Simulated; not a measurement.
**CaZn$_{2}$Sb$_{2}$: energy along a strain**

CaZn$_{2}$Sb$_{2}$, P-3m1, a = 4.491 Å, c = 7.474 Å. The structure is a COD entry; whether it is the stable form wasn't checked. The program: PBE, PAW, 420 eV, Γ-centred 12×12×8 mesh on 5 atoms, Gaussian smearing 0.15 eV; no spin polarisation. Cell vectors (Å): 4.491 0.000 0.000; -2.246 3.889 0.000; 0.000 0.000 7.474. The cell is strained by x per cent times the pattern (0 0 1 0 0 0) in the order xx yy zz yz xz xy (engineering shears), with fractional coordinates held. y is the free energy over the start, V0 = 26.112 Å³/atom.

```
x (%) y (meV/atom)
-4.00             ?
-3.00          7.04
-2.00          3.10
 0.00          0.00
 1.00          0.58
 3.00          5.48
 4.00          9.60
```

Task: Fit y = c1 x + c2 x² + c3 x³ to the other rows, get the stiffness along the pattern, and predict the missing energy.

Result: Least squares on the rows shown. y = −0.09460 x + 0.6956 x² − 0.01807 x³. The clamped-ion stiffness p·C·p = 2 × 6.956 eV × 160.2 / 26.112 Å³ = 85 GPa, which is C33 in these axes; c1 is there for the stress left in the start, which by itself gives a slope of -0.09 meV/atom per %. At x = -4.00 the fit asked for gives 12.66 meV/atom. The run gave 12.74 meV/atom, so the fit is 0.08 meV/atom too low, a small miss on the scale of the series.

Run times: 7 of the runs behind this (PBE single point; inputs of 5 atoms) needed 31 to 37 s of wall time each (median 35 s), on one thread (processor not recorded). The program was a development build.
